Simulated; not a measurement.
F on a (111) slab of HfO$_{2}$ (Fm-3m (No. 225)), 9 planes, outer planes O (top) and O (bottom), 1 a cell of 44.6 Å², relaxed (it stands last):

```yaml
crystal:
  lattice:
    - [7.17414, 0.00000, 0.00000]
    - [-3.58707, 6.21299, 0.00000]
    - [0.00000, 0.00000, 25.32208]
  atoms:
    - { symbol: O, position: [0.50000, 0.50000, 0.31593] }
    - { symbol: O, position: [0.50000, 0.00000, 0.31593] }
    - { symbol: O, position: [0.00000, 0.50000, 0.31593] }
    - { symbol: O, position: [0.00000, 0.00000, 0.31593] }
    - { symbol: Hf, position: [0.33333, 0.16667, 0.34485] }
    - { symbol: Hf, position: [0.33333, 0.66667, 0.34485] }
    - { symbol: Hf, position: [0.83333, 0.16667, 0.34485] }
    - { symbol: Hf, position: [0.83333, 0.66667, 0.34485] }
    - { symbol: O, position: [0.66667, 0.33333, 0.37376] }
    - { symbol: O, position: [0.66667, 0.83333, 0.37376] }
    - { symbol: O, position: [0.16667, 0.33333, 0.37376] }
    - { symbol: O, position: [0.16667, 0.83333, 0.37376] }
    - { symbol: O, position: [0.83333, 0.66667, 0.43159] }
    - { symbol: O, position: [0.83333, 0.16667, 0.43159] }
    - { symbol: O, position: [0.33333, 0.66667, 0.43159] }
    - { symbol: O, position: [0.33333, 0.16667, 0.43159] }
    - { symbol: Hf, position: [0.66683, 0.33317, 0.46046] }
    - { symbol: Hf, position: [0.66683, 0.83366, 0.46046] }
    - { symbol: Hf, position: [0.16634, 0.33317, 0.46046] }
    - { symbol: Hf, position: [0.16667, 0.83333, 0.45957] }
    - { symbol: O, position: [0.00084, 0.50168, 0.48957] }
    - { symbol: O, position: [0.00084, 0.99916, 0.48957] }
    - { symbol: O, position: [0.50000, 0.50000, 0.49003] }
    - { symbol: O, position: [0.49832, 0.99916, 0.48957] }
    - { symbol: O, position: [0.16667, 0.83333, 0.54522] }
    - { symbol: O, position: [0.16425, 0.33212, 0.54532] }
    - { symbol: O, position: [0.66788, 0.83575, 0.54532] }
    - { symbol: O, position: [0.66788, 0.33212, 0.54532] }
    - { symbol: Hf, position: [0.00263, 0.50527, 0.57454] }
    - { symbol: Hf, position: [0.00263, 0.99737, 0.57454] }
    - { symbol: Hf, position: [0.50000, 0.50000, 0.57462] }
    - { symbol: Hf, position: [0.49473, 0.99737, 0.57454] }
    - { symbol: O, position: [0.33304, 0.66696, 0.60474] }
    - { symbol: O, position: [0.33304, 0.16608, 0.60474] }
    - { symbol: O, position: [0.83392, 0.66696, 0.60474] }
    - { symbol: O, position: [0.83333, 0.16667, 0.60321] }
    - { symbol: F, position: [0.83333, 0.16667, 0.68233] }
```

Method: DFT PBE+D3(BJ), scalar-relativistic, plane waves, PAW. Settings: cutoff 420 eV, Γ-centred mesh 3×3×1 on the computed 37-atom cell, Gaussian smearing of 0.05 eV; collinear spin. The cell repeats along c with a dipole correction in the vacuum.

It binds with 1.08 eV an atom against the clean slab and the free atom (no zero-point or thermal terms); its shortest contact is F–O 2.00 Å. Take first-order desorption with no barrier to adsorption, no reaction on the face and an assumed prefactor of 10^13 s⁻¹.

Task: How long does an atom stay at 573 K?

Result: τ = ν⁻¹·exp(E/k_BT) with k_BT = 0.0494 eV: E/k_BT = 21.9, so τ ≈ 3×10^-4 s. At about one hit a site a second (10⁻⁶ mbar) the coverage is near τ × 1 s⁻¹, so a layer needs roughly 3×10^-3 mbar.

Task: Where does its peak lie in a desorption experiment heated at 1 K/s?

Result: The peak obeys E/(k_B·T_p²) = (ν/β)·exp(−E/k_BT_p). Solving gives T_p ≈ 387 K (E/k_BT_p = 32.4). An error of 0.1 eV in E moves it by about 36 K, and larger molecules have larger prefactors, which lowers it.

Task: Is this physisorption or chemisorption?

Result: The tightest contact, F–Hf 3.45 Å, is 1.49 times the sum of covalent radii. That is longer than a single bond, but an atom with an unpaired electron can share it over such a distance, so this is a weak bond rather than plain physisorption, and semilocal functionals tend to overbind it. Leaving as a molecule, with a second adsorbate or an atom of the face, can cost less than leaving alone, which these figures don't count.

The reference crystal is the fluorite-type form of HfO2, which isn't its usual structure.

Wall time of the runs, where recorded: PBE+D3(BJ) cell relaxation (3 atoms), 2.6 s on 4 threads; PBE+D3(BJ) single point (4 runs), 3.3 s to 1.7 min each on 4 to 8 threads; PBE+D3(BJ) relaxation (3 runs, 36 to 37 atoms), 53 s to 7.1 min each on 8 threads. They ran on Intel Xeon 6975P-C (Granite Rapids) or Intel Xeon Platinum 8488C (Sapphire Rapids), where recorded. Launch command of the longest: `dft run input.yaml --threads 8 --pin off --max-ram 20480MiB --backend cpu --events-out ev --progress --plain --runs-dir out`. The times give a sense of scale, and aren't a controlled comparison. Some hosts were shared with other jobs. The program was a development build.
